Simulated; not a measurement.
Ni:

```xyz
1
Lattice="-1.3837 1.3837 1.3837 1.3837 -1.3837 1.3837 1.3837 1.3837 -1.3837" Properties=species:S:1:pos:R:3 pbc="T T T"
Ni    0.0000    0.0000    0.0000
```

This isn't the form of Ni at room conditions, which is fcc.

Base run:

- Program: an electronic-structure code
- Functional: PBEsol
- Potentials or basis: built-in PAW
- Cutoff: 420 eV (not typed: the program's choice for these potentials)
- k mesh: 11 × 11 × 11
- Occupations: fermi-dirac, width 0.05 eV
- Spin: collinear spin, ferromagnetic start
- Starting moments: [2.0] μB
- Fixed moment: 2 μB

Its results: pressure 28.2 GPa; site moments Ni +1.78 μB.

Problem. The run is repeated on the same cell with these changes: fixed moment from 2 μB to 0.5 μB; moments at the start from [2.0] to [0.5]. What comes out?

Solution. Pressure -3.1 GPa; site moments Ni +0.52 μB.

Caveats: the total moment is fixed, so each spin has its own Fermi level; the PAW data sets come from PBE, with cores solved anew for the run's functional, which leaves a small shift of forces and pressure; the thresholds are loose for stress; the pressure on the cell as given is tens of GPa (some runs).

Timing: of two timed runs behind this (PBEsol single point), the shorter needed 0.96 s of wall time and the longer 1.2 s, on 2 threads of Arm Neoverse V1. Launch command: `dft run input.yaml --threads 2 --pin off --max-ram 5632MiB --backend cpu --events-out ev --progress --plain --runs-dir out`. The hosts were shared, and the program was a development build.
